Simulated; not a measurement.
Crystal: NbRu.

```
Ru Nb
1.0
     3.18400    0.00000    0.00000
     0.00000    3.18400    0.00000
     0.00000    0.00000    3.18400
Ru Nb
1 1
Direct
  0.50000 0.50000 0.50000
  0.00000 0.00000 0.00000
```

- Program: an electronic-structure code
- Task: relaxation of cell and atoms
- Functional: PBEsol
- Potentials or basis: built-in PAW
- Cutoff: 420 eV (not typed: the program's choice for these potentials)
- k mesh: 8 × 8 × 8
- Occupations: fermi-dirac, width 0.05 eV
- Spin: no spin polarisation

At the start: volume 16.14 Å³/atom.

Q: Where does the relaxation end?

A: It ends after 4 steps and the volume is 15.48 Å³/atom (-4.1 %); space group Pm-3m (No. 221, to 0.05 Å).

Step by step:
```csv
step,energy change (eV),largest force (eV/Å),volume (Å³)
1,0.0000,0.0000,32.28
2,-0.0404,0.0000,31.14
3,-0.0413,0.0000,30.96
4,-0.0410,0.0000,30.96
```

Final structure:
```
Ru Nb
1.0
     3.14010    0.00000    0.00000
     0.00000    3.14010    0.00000
     0.00000    0.00000    3.14010
Ru Nb
1 1
Direct
  0.50000 0.50000 0.50000
  0.00000 0.00000 0.00000
```

Caveat: the plane-wave basis is chosen anew once the cell has moved, so the energies of steps on either side of that aren't comparable; the PAW data sets come from PBE, with cores solved anew for the run's functional, which leaves a small shift of forces and pressure.

Run time: the PBEsol cell relaxation behind this (2 atoms in its input) took 1.4 s of wall time on 2 threads of AMD EPYC 9R45 (Zen 5), with a peak memory of 0.38 GiB. Launch command: `dft run input.yaml --threads 2 --pin off --max-ram 5632MiB --backend cpu --events-out ev --progress --plain --runs-dir out`. The host was shared, and the program was a development build.
